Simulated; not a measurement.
Te2W, a slab with vacuum:

```xyz
3
Lattice="3.5606 0.0000 0.0000 -1.7803 3.0836 0.0000 0.0000 0.0000 17.3824" Properties=species:S:1:pos:R:3 pbc="T T T"
W     0.0000    0.0000    0.0000
Te    0.0000    2.0557    1.7933
Te    0.0000    2.0557   15.5891
```

Base run:

```yaml
Program: an electronic-structure code
Functional: HSE06 form with a typed share of exact exchange
Potentials_or_basis: built-in PAW
Cutoff: "420 eV (not typed: the program's choice for these potentials)"
k_mesh: 5 × 5 × 1
Occupations: fermi-dirac, width 0.05 eV
Spin: no spin polarisation
```

Its results: band gap on the k mesh 2.20 eV, indirect (least direct gap 2.29 eV); largest force 0.320 eV/Å.

**Question.** The run is repeated on the same cell with these changes: share of exact exchange from 0.3 to 0.15. What comes out?

**Answer.** Band gap on the k mesh 1.90 eV, indirect (least direct gap 1.98 eV); largest force 0.024 eV/Å.

Caveats: odd divisions of the mesh miss points on the zone boundary, where band edges often lie, so the gap on the mesh can be too wide; spin-orbit coupling is left out, which moves the levels of the heavy elements; the PAW data sets come from PBE, with cores solved anew for the run's functional, which leaves a small shift of forces and pressure.

A k mesh can miss the band edges.

Of two timed runs behind this (inputs of 3 atoms), the shorter took 44 s of wall time and the longer 46 s, on 2 threads of Intel Xeon Platinum 8375C (Ice Lake). Launch command: `dft run input.yaml --threads 2 --pin off --max-ram 5632MiB --backend cpu --events-out ev --progress --plain --runs-dir out`. The hosts were shared with other jobs. The program was a development build.
